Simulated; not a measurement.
GdSe: energy less free atoms and pressure against volume per atom

All results are calculated. Periodic Kohn-Sham DFT of a crystal at fixed atoms; pressure and stress are positive in compression; the energy is the free energy less that of spherical unpolarised free atoms; site moments are those in the method's own spheres, positive along +z.

Cell of the first row (space group Fm-3m, No. 225):
```
cell vectors (Å)
   0.0000     2.8465     2.8465
   2.8465     0.0000     2.8465
   2.8465     2.8465     0.0000
atoms (fractions of the cell vectors)
Gd  0.00000  0.00000  0.00000
Se  0.50000  0.50000  0.50000
```

Settings of every row: method all-electron LAPW; functional PBE; relativity scalar; k mesh 12x12x12; filling fermi-dirac; smearing width 0.05 eV; basis error target 0.25 meV/atom; nucleus gaussian.

Atom:
| element | start moment (bohr magneton) |
| --- | --- |
| Gd | 7 |
| Se | 0 |

Limits: no spin-orbit coupling on heavy atoms; open f shell, the state may not be the lowest; with one magnetic atom in the cell only parallel moments are possible.

| row | volume per atom (Å³) | energy less free atoms (eV/atom) | pressure (GPa) | cell moment (bohr magneton) |
| --- | --- | --- | --- | --- |
| 1 | 23.064 | -10.6229 | 7.061 | 6.799 |
| 2 | 23.544 | -10.6411 | 5.114 | 6.797 |
| 3 | 24.025 | ? | ? | ? |
| 4 | 24.505 | -10.6615 | 1.795 | 6.792 |
| 5 | 24.986 | -10.6647 | 0.386 | 6.789 |

Question: what energy less free atoms and pressure should row 3 give?

Worked fit of energy less free atoms. Take u = (V_r/V)^(2/3) − 1 with V_r = 24.024 Å³ an atom, which is twice the finite (Eulerian) strain; such expansions in the strain, on which the Birch-Murnaghan equation of state is built, carry the rest volume and the bulk modulus. The shown rows have u = 0.02756, 0.01355, -0.01313, -0.02584. Least squares give energy less free atoms = −10.65379 + 0.76 × u + 13.08 × u² eV/atom; a straight line predicts inner rows, each left out in turn, worse (root mean square 0.0054 against 3.1e-05 eV/atom). All shown rows lie on it to the printed digit. The withheld row has u = -3e-05, so the fit gives −10.65379 + 0.76 × (-3e-05) + 13.08 × (-3e-05)² = -10.6538 eV/atom.

The calculation gave -10.6538 eV/atom. The fit meets it to the printed digit.

Worked fit of pressure. Take u = (V_r/V)^(2/3) − 1 with V_r = 24.024 Å³ an atom, which is twice the finite (Eulerian) strain; such expansions in the strain, on which the Birch-Murnaghan equation of state is built, carry the rest volume and the bulk modulus. The shown rows have u = 0.02756, 0.01355, -0.01313, -0.02584. Least squares give pressure = 3.3658 + 124.367 × u + 351.5 × u² GPa; a straight line predicts inner rows, each left out in turn, worse (root mean square 0.14 against 0.0038 GPa). The rows lie off it by 0.001, -0.002, 0.002, -0.001. The withheld row has u = -3e-05, so the fit gives 3.3658 + 124.367 × (-3e-05) + 351.5 × (-3e-05)² = 3.362 GPa.

The calculation gave 3.366 GPa. The fit lies 0.004 GPa (0.06 % of the column's range) below it; its largest miss of a shown row is 0.002 GPa.

The other values of row 3: cell moment 6.794 bohr magneton.

Run times: 5 timed runs behind this (inputs of 2 atoms) took 1.7 to 2.3 min of wall time each (median 1.8 min), on one thread of Arm Neoverse V1. Launch command: `dft run input.yaml --threads 1 --pin off --max-ram 3072MiB --backend cpu --events-out ev --progress --plain --runs-dir out`. The hosts were shared with other jobs. The program was a development build.
